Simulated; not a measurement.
# In2CoS4 (Fd-3m): which magnetic order lies lowest, part 3 of 3

Aim: compare the state of In2CoS4 (Fd-3m) with parallel moments with one other state at the same geometry.

DFT PBE+U (U_eff = 3.3 eV on Co 3d), scalar-relativistic, plane waves, PAW. Earlier steps stand in the parts before.

## (5) Relaxing the chosen order

input.yaml

```yaml
crystal:
  lattice:
    - [0.0, 5.3564511605, 5.3564511605]
    - [5.3564511605, 0.0, 5.3564511605]
    - [5.3564511605, 5.3564511605, 0.0]
  atoms:
    - { symbol: In, position: [0.125, 0.625, 0.625] }
    - { symbol: In, position: [0.625, 0.625, 0.625] }
    - { symbol: In, position: [0.625, 0.125, 0.625] }
    - { symbol: In, position: [0.625, 0.625, 0.125] }
    - { symbol: Co, position: [0.0, 0.0, 0.0], spin: 2.74 }
    - { symbol: Co, position: [0.25, 0.25, 0.25], spin: -2.74 }
    - { symbol: S, position: [0.87139801, 0.87139801, 0.87139801] }
    - { symbol: S, position: [0.86419403, 0.37860199, 0.37860199] }
    - { symbol: S, position: [0.37860199, 0.37860199, 0.86419403] }
    - { symbol: S, position: [0.37860199, 0.86419403, 0.37860199] }
    - { symbol: S, position: [0.87139801, 0.87139801, 0.38580597] }
    - { symbol: S, position: [0.87139801, 0.38580597, 0.87139801] }
    - { symbol: S, position: [0.37860199, 0.37860199, 0.37860199] }
    - { symbol: S, position: [0.38580597, 0.87139801, 0.87139801] }
basis:
  ecutwfc: 420
  ecutrho_ratio: 4
kpoints:
  mp_grid: { grid: [4, 4, 4] }
hamiltonian:
  xc: pbe
  hubbard: { sites: [{ species: Co, l: d, u_eff: 3.3 }] }
scf:
  occupations: { method: gaussian, width: 0.05 }
  lower_state_search: "off"
output:
  forces: true
  stress: true
  eigenvalues: true
  populations: true
magnetization:
  spin_polarized: true
relax:
  f_tol: 0.01
  max_steps: 30
  cell: { stress_tol: 0.05 }
checkpoint:
  read: start.run
  write: ck
  compress: false
  write_wavefunctions: false
  write_every: 100000
```

It reads its starting density from start.run, saved by an earlier run on this cell.

Run with:

```console
$ dft run input.yaml --threads 8 --pin off --max-ram 22528MiB --backend cpu --events-out ev --progress --plain --runs-dir out
```

What it wrote:

```text
Warning: checkpoint.read: spin seed differs: saved e099935f97f5…, current 8be67e8ca5ac…; the loaded state replaces the seed-built initial guess (but the starting_ns of a DFT+U solve that opens without the state's occupation matrices), so the run may converge into the producing seed's basin, or, where the symmetry group that follows from this deck's starting moments and starting_ns does not hold the saved magnetisation, lose that magnetisation at its first build. Where atoms have moved since the state was saved, this difference can also decide whether moments are moved with them. A self-consistent run of this deck without the state starts from its starting moments and, under a DFT+U term, its starting_ns
Warning: RAYON_NUM_THREADS=8 ignored (pool sized by the plan → 8); use --threads N
In: projections on atomic orbitals take those of the free atom [Kr] 4d10 5s2 5p1, of charge +0.00 (hamiltonian.pseudopotentials.projection_atoms); the dataset's partial waves leave at most 3.8e-6 of an orbital's norm unspanned inside its sphere
Co: projections on atomic orbitals take those of the free atom [Ne] 3s2 3p6 3d7 4s2, of charge +0.00 (hamiltonian.pseudopotentials.projection_atoms); the dataset's partial waves leave at most 1.4e-6 of an orbital's norm unspanned inside its sphere
S: projections on atomic orbitals take those of the free atom [Ne] 3s2 3p4, of charge +0.00 (hamiltonian.pseudopotentials.projection_atoms); the dataset's partial waves leave at most 1.6e-7 of an orbital's norm unspanned inside its sphere
Engine: dft, aarch64-unknown-linux-gnu
Pseudopotentials: kind: paw
Pseudopotential: In, paw, valence charge 13, recommended cutoff 420 eV (normal), In.paw
Pseudopotential: Co, paw, valence charge 17, recommended cutoff 420 eV (normal), Co.paw
Pseudopotential: S, paw, valence charge 6, recommended cutoff 420 eV (normal), S.paw
Functional definition: PBE
  parameter kappa = 0.804
  parameter beta = 0.06672455060314922
  exchange = pbe_x(kappa = kappa, mu = beta*pi^2/3)
  correlation = pbe_c(beta = beta)
Crystal: 14 atoms, lattice volume = 307.370 Å³
Basis set: ecut = 420 eV, 5985 PW (Γ), exchange–correlation on 108×108×108 points (8 copies of the dense FFT grid, shifted against one another)
Bands: 84, of which v1, the nominal top of the filled ones, is band 67 counted from 1 (66 counted from 0)
Symmetry: 24 space group operations
Space group: F-43m (ITA 216), of the structure as read, at distance tolerance 6.7e-5 Å
Magnetic group: BNS 227.130 (UNI 1632), of the structure as read, at distance tolerance 6.7e-5 Å
k-points: 8 of 64 (time reversal used)
Non-local potential: In, projectors of the file, l = 0: 2, l = 1: 2, l = 2: 2, l = 3: 2
Non-local potential: Co, projectors of the file, l = 0: 3, l = 1: 2, l = 2: 3, l = 3: 1
Non-local potential: S, projectors of the file, l = 0: 2, l = 1: 2, l = 2: 2
PAW form: soft (Blöchl's): semilocal exchange-correlation on the pseudo side does not see the compensation charge
PAW one-centre angular grid: In, 590 points (default); XC on 64 Gauss nodes
PAW one-centre angular grid: Co, 590 points (default); XC on 64 Gauss nodes
PAW one-centre angular grid: S, 110 points (default); XC on 64 Gauss nodes
Initial density: read from a saved state, or passed on in memory by an earlier SCF of this step, an earlier step, the calling program or the single point that the run made first
Stability of the state it starts from, as read at its close in the collinear treatment: not read negative (Ritz values of 1 − χ₀K, real part plus size of imaginary part, from 0.89 to 1.9, by its mixing steps under the symmetry group of the SCF that read it); its run was given moments
Starting moments: Σ|m| = 5.48 μB on 2 of 14 sites; this step starts from the density that it was given
Initial wavefunctions: pseudopotential atomic-orbital guess
Functional: x = pbe(κ = 0.804, μ = 0.2195149727645171), c = pbe(β = 0.06672455060314922)
iter 1 solved again at ethr=1.13e-7 eV; its pass at ethr=3.10e-3 eV (dr2=1.51e-4 eV) is discarded
SCF iter   1: F=—  HF=-39864.071134 eV  |F-HF|=—  |Δ(HF+E_count)|=         —  Δρ=1.25e-6 (↑1.25e-6 ↓8.94e-7)  dr2=1.23e-8  dr2_m=2.41e-10  M=0.000 μB ∫|m|=5.959 μB  β_m=0.30  ethr=1.13e-7  ⟨swp⟩=3.7  Hψ=9222  notcnv=0
eigensolver tolerance schedule: the retry pair's looser diagonalisation over-reported the residual by 12261.03 of it (diagonalisation noise at 0.80 of the residual, at the tolerance the schedule requests for it); recorded, not acted on — ethr = c·dr2/N_el stays at c = 1.0e-1
preconditioner: auto → Resta (q_TF=auto, 2.376 Å⁻¹)  ε∞=4.6  [insulator: Δε(μ)=1.363 eV  Ē_g=12.075 eV  σ=0.050 eV  W_gap=1.00  n_scr=64 (ndim 8)  ℏωp=23.0 eV  f_vac=0.029  D(μ)=0.00/eV (n_scr^D=0)  ε∞_Penn≈4.6]
spin=Collinear: Resta preconditioning applied to the charge; magnetization (m = ρ↑ − ρ↓) channel mixes plain (no charge-response kernel on spin).
SCF iter   2: F=—  HF=-39864.071074 eV  |F-HF|=—  |Δ(HF+E_count)|=   6.03e-5  Δρ=5.09e-7 (↑5.09e-7 ↓5.02e-7)  dr2=5.55e-9  dr2_m=3.67e-11  M=0.000 μB ∫|m|=5.959 μB  β_m=0.39  ethr=9.19e-12  ⟨swp⟩=9.2  Hψ=5793  notcnv=0
SCF iter   3: F=-39864.071074 eV  HF=-39864.071074 eV  |F-HF|=4.58e-9  |Δ(HF+E_count)|=   3.49e-9  Δρ=4.09e-7 (↑4.09e-7 ↓3.98e-7)  dr2=3.44e-9  dr2_m=1.58e-11  M=0.000 μB ∫|m|=5.959 μB  ethr=4.14e-12  ⟨swp⟩=1.0  Hψ=2766  notcnv=0
SCF 1 converged in 3 iterations: F = -39864.071074 eV  dr2 = 3.44e-9
relax step   1: F+E_penalty+E_count = -39864.07107371 eV  Δ(F+E_penalty+E_count) = +0.000e0 eV  max|allowed force component| = 2.564e-3 eV/Å  Δτ_max = 0.0000 Å  P = -0.007 GPa  Ω = 307.370 Å³  (3 SCF iters, dr2 threshold 1.00e-7 eV, accepted)
Initial density: handed on by an earlier stage of this run
Initial wavefunctions: pseudopotential atomic-orbital guess (no wavefunctions were taken with the density)
iter 1 solved again at ethr=1.13e-7 eV; its pass at ethr=3.10e-3 eV (dr2=1.51e-4 eV) is discarded
SCF iter   1: F=—  HF=-39864.071142 eV  |F-HF|=—  |Δ(HF+E_count)|=         —  Δρ=4.93e-7 (↑4.93e-7 ↓4.53e-7)  dr2=3.40e-9  dr2_m=4.86e-11  M=0.000 μB ∫|m|=5.959 μB  β_m=0.30  ethr=1.13e-7  ⟨swp⟩=3.7  Hψ=9222  notcnv=0
eigensolver tolerance schedule: the retry pair's looser diagonalisation over-reported the residual by 44341.57 of it (diagonalisation noise at an unbounded share of the residual, at the tolerance the schedule requests for it); recorded, not acted on — ethr = c·dr2/N_el stays at c = 1.0e-1
spin=Collinear: Resta preconditioning applied to the charge; magnetization (m = ρ↑ − ρ↓) channel mixes plain (no charge-response kernel on spin).
SCF iter   2: F=—  HF=-39864.071074 eV  |F-HF|=—  |Δ(HF+E_count)|=   6.84e-5  Δρ=3.19e-7 (↑3.19e-7 ↓3.19e-7)  dr2=2.49e-9  dr2_m=1.07e-11  M=0.000 μB ∫|m|=5.959 μB  β_m=0.60  ethr=2.54e-12  ⟨swp⟩=3.9  Hψ=3409  notcnv=0
SCF iter   3: F=—  HF=-39864.071074 eV  |F-HF|=—  |Δ(HF+E_count)|=   2.23e-9  Δρ=2.15e-7 (↑2.15e-7 ↓2.13e-7)  dr2=9.96e-10  dr2_m=2.20e-12  M=0.000 μB ∫|m|=5.959 μB  β_m=0.80  ethr=1.86e-12  ⟨swp⟩=2.1  Hψ=1701  notcnv=0
SCF iter   4: F=—  HF=-39864.071074 eV  |F-HF|=—  |Δ(HF+E_count)|=   1.80e-9  Δρ=1.48e-7 (↑1.48e-7 ↓1.46e-7)  dr2=2.91e-10  dr2_m=1.52e-12  M=0.000 μB ∫|m|=5.959 μB  β_m=0.63  ethr=1.00e-12  ⟨swp⟩=2.0  Hψ=1968  notcnv=0
SCF iter   5: F=-39864.071074 eV  HF=-39864.071074 eV  |F-HF|=2.91e-11  |Δ(HF+E_count)|=  4.37e-11  Δρ=8.25e-8 (↑8.25e-8 ↓8.09e-8)  dr2=4.94e-11  dr2_m=2.42e-12  M=0.000 μB ∫|m|=5.959 μB  ethr=1.00e-12  ⟨swp⟩=6.0  Hψ=4346  notcnv=0
SCF 2 converged in 5 iterations: F = -39864.071074 eV  dr2 = 4.94e-11
relax step   2: F+E_penalty+E_count = -39864.07107371 eV  Δ(F+E_penalty+E_count) = -9.895e-10 eV  max|allowed force component| = 2.558e-3 eV/Å  Δτ_max = 0.0000 Å  P = -0.007 GPa  Ω = 307.370 Å³  stress off target by 7.02e-3 GPa  SCF on the basis re-selected at this cell (its energy is not comparable with the rows above)  (5 SCF iters)
basis re-selected at this cell: Δ(F+E_penalty+E_count) = -9.895e-10 eV, ΔP = +0.000 GPa vs the last step (what re-selecting the basis moved, of the pressure what is left beyond the Pulay correction that the steps carried, after the strain that the cell walked since its last selection, with what the two solves' SCF thresholds leave and, on support functions, any second-order correction that the steps lacked; it is no measure of the basis error at this ecutwfc). This SCF's stress stands 7.02e-3 GPa from its target on what of the cell is left free (relax.cell.stress_tol is 5.00e-2 GPa) and its largest allowed force component is 2.56e-3 eV/Å (relax.f_tol is 1.00e-2 eV/Å): within both
SCF converged after 5 iterations
Magnetization: 0.0000 μB (67.0000 up, 67.0000 down)
Absolute magnetization: 5.9600 μB (∫|ρ↑−ρ↓|, with the PAW one-centre terms)
Spin contamination: 3.0187 ħ² per cell (⟨S²⟩ above its minimum at these occupations)
Per-site moments (μB) at R_I (Å): [(3.24257457233334e-9, 1.0890832637311965), (3.2425742889572757e-9, 1.0890832637311971), (3.242574150301878e-9, 1.0890832637311965), (3.242574457521679e-9, 1.0890832637311965), (2.490877916541629, 0.9843270370768397), (-2.4908779174679156, 0.98432703707684), (0.04330965021124934, 0.98432703707684), (-0.04330966657154265, 0.9843270370768409), (-0.04330966657154265, 0.9843270370768409), (-0.04330966657154304, 0.9843270370768409), (0.043309650211248975, 0.9843270370768397), (0.043309650211249225, 0.9843270370768397), (-0.04330966657154251, 0.98432703707684), (0.04330965021124924, 0.9843270370768397)]
Free energy (F): -39864.071074 eV
Harris-Foulkes:  -39864.071074 eV  (|F-HF|=2.91e-11)
Internal energy: -39864.071074 eV  (E = F + TS)
E sigma→0 (E₀):  -39864.071074 eV
Fermi energy:    7.305324 eV
--- Per-component energies (eV) ---
  E_band       = -1097.489120
  E_kinetic    = 2713.943774
  E_local      = -14737.714697  (includes V_loc(G=0)·N_el)
  E_nonlocal   = 2628.768783
  E_hartree    = 6032.870274
  E_xc         = -1943.173564
  E_vxc        = -1490.611513  (∫ρ·V_xc dr)
  E_hubbard    = 1.424266  (on-site DFT+U / exact-exchange correction)
  E_vhub       = -21.473380  (the Hubbard potential's part of the band-sum identity)
  E_paw        = -24471.306027  (= ΣΔE_a)
  E_vpaw       = -2256.142601  (= ΣTr[D̂ρ^β])
  E_aug_tail   = 0.000282  (compensation charges beyond the density's cutoff)
  E_ewald      = -10088.884165
  E_smearing   = -0.000000  (= −TS)
  E_closure    = -0.000000  (closes the sum)
  Σ components = -39864.071074   (vs F -39864.071074, Δ=0.00e0)
--- Forces (eV/Å), atoms counted from 1 ---
  atom   1  In     0.00000001    -0.00000001    -0.00000001
  atom   2  In     0.00000001     0.00000001     0.00000001
  atom   3  In    -0.00000001     0.00000001    -0.00000001
  atom   4  In    -0.00000001    -0.00000001     0.00000001
  atom   5  Co    -0.00000000     0.00000000    -0.00000000
  atom   6  Co     0.00000000    -0.00000000    -0.00000000
  atom   7  S      0.00255789     0.00255789     0.00255789
  atom   8  S     -0.00255779     0.00255779     0.00255779
  atom   9  S      0.00255779     0.00255779    -0.00255779
  atom  10  S      0.00255779    -0.00255779     0.00255779
  atom  11  S     -0.00255789    -0.00255789     0.00255789
  atom  12  S     -0.00255789     0.00255789    -0.00255789
  atom  13  S     -0.00255779    -0.00255779    -0.00255779
  atom  14  S      0.00255789    -0.00255789    -0.00255789
  max |Σ_I F_I| component: 1.60e-17 eV/Å
--- Stress (GPa, compression-positive) ---
       -0.007016       0.000000      -0.000000
        0.000000      -0.007016       0.000000
       -0.000000       0.000000      -0.007016
  P = ⅓ Tr σ = -0.0070 GPa (-0.070 kbar)
--- Band table (eV; the first three rows and the last of 16) ---
  k-point 0 ↑: bands = ["-90.1386", "-87.1301", "-53.4012", "-53.4012", "-53.4012", "-50.4537", "-50.4537", "-50.4537", "-7.5124", "-7.5124", "-7.5124", "-7.1187", "-7.0974", "-7.0974", "-7.0251", "-7.0251", "-7.0251", "-6.9744", "-6.9744", "-6.9744", "-6.9455", "-6.9455", "-6.9295", "-6.9295", "-6.9295", "-6.8723", "-6.8723", "-6.8723", "-6.3163", "-5.1818", "-5.0356", "-5.0356", "-5.0356", "-4.1149", "-4.1149", "-4.1149", "0.9360", "1.1505", "1.1505", "1.1505", "1.5834", "1.5834", "1.5834", "1.7017", "2.1729", "2.1729", "3.0528", "3.0528", "4.2389", "4.2389", "4.2389", "4.2783", "4.2783", "4.8296", "4.8296", "4.8296", "5.4903", "5.4903", "5.4903", "6.2612", "6.2612", "6.2612", "6.4359", "6.4359", "6.4359", "6.6104", "6.6104", "7.9987", "7.9987", "7.9987", "8.2637", "9.1479", "9.1479", "9.1479", "9.8170", "11.0107", "11.0107", "11.0107", "11.3301", "12.5551", "12.5551", "12.5551", "12.8122", "12.8122"]
[... 3 lines left out ...]
Occupation matrices written to <dir>
--- Relaxed structure (1 steps of the walk, 1 accepted, 1 SCFs on fresh bases) ---
  F+E_penalty+E_count = -39864.07107371 eV   max|allowed force component| = 2.558e-3 eV/Å   (the final SCF, on the basis selected at the relaxed cell)
  cell:  # Å, volume = 307.3700 Å³
    - [0.0, 5.3564511605, 5.3564511605]
    - [5.3564511605, 0.0, 5.3564511605]
    - [5.3564511605, 5.3564511605, 0.0]
  atoms:
    - { symbol: In, position: [0.12499999999999989, 0.625, 0.625] }
    - { symbol: In, position: [0.625, 0.625, 0.625] }
    - { symbol: In, position: [0.625, 0.12499999999999989, 0.625] }
    - { symbol: In, position: [0.625, 0.625, 0.12499999999999989] }
    - { symbol: Co, position: [0.0, 0.0, 0.0] }
    - { symbol: Co, position: [0.24999999999999997, 0.24999999999999997, 0.24999999999999997] }
    - { symbol: S, position: [0.87139801, 0.87139801, 0.87139801] }
    - { symbol: S, position: [0.8641940299999997, 0.37860198999999994, 0.37860198999999994] }
    - { symbol: S, position: [0.37860198999999994, 0.37860198999999994, 0.8641940299999997] }
    - { symbol: S, position: [0.37860198999999994, 0.8641940299999997, 0.37860198999999994] }
    - { symbol: S, position: [0.87139801, 0.87139801, 0.38580596999999994] }
    - { symbol: S, position: [0.87139801, 0.38580596999999994, 0.8713980100000001] }
    - { symbol: S, position: [0.37860198999999994, 0.37860198999999994, 0.37860198999999994] }
    - { symbol: S, position: [0.38580596999999994, 0.87139801, 0.8713980100000001] }
--- Löwdin populations: 14 sites ---
  site symbol       q [e]    m [muB]
     0     In     12.5247     0.0000
     1     In     12.5247     0.0000
     2     In     12.5247     0.0000
     3     In     12.5247     0.0000
     4     Co     15.9830     2.5716
     5     Co     15.9830    -2.5716
     6      S      6.4238     0.0839
     7      S      6.4238    -0.0839
     8      S      6.4238    -0.0839
     9      S      6.4238    -0.0839
    10      S      6.4238     0.0839
    11      S      6.4238     0.0839
    12      S      6.4238    -0.0839
    13      S      6.4238     0.0839
  spilling = 0.004067 (of n_electrons = 134.000000)
```

Wall time 12 s (8 threads of Arm Neoverse V2, shared host); peak memory 1.5 GiB.

The steps of the relaxation:

```csv
step,energy from step 1 (meV/atom),largest force component (eV/Å),pressure (GPa),volume (Å³/atom)
1,0.0,0.003,-0.01,21.955
2,0.0,0.003,-0.01,21.955
```

Step 1 is the start. Step 2 repeats the geometry before it on a plane-wave basis chosen anew for the final cell, which leaves the energy as it was.

This gives: volume 21.955 Å³/atom, pressure -0.01 GPa, gap on the mesh 1.36 eV, moments in the atoms' spheres Co 2.49, -2.49 μB.

## (6) What came out

What follows sums up all 3 parts.

| quantity | value |
| --- | --- |
| orders tried | 2 |
| lowest | antiferromagnetic, in the cell as typed |
| largest moment there | 2.49 μB |
| next above it | ferromagnetic, 0.4 meV/atom |
| volume in the chosen order | 21.95 Å³/atom at -0.01 GPa |

In words: Of the orders that kept their pattern, the lowest is: antiferromagnetic, in the cell as typed. The next lies 0.4 meV/atom higher, too close to settle here. Only these orders were tried, at zero temperature; the one found in experiment may not be among them. With a Hubbard U or exact exchange the result depends on the state in which the open shell ends, and a lower one can't be excluded.
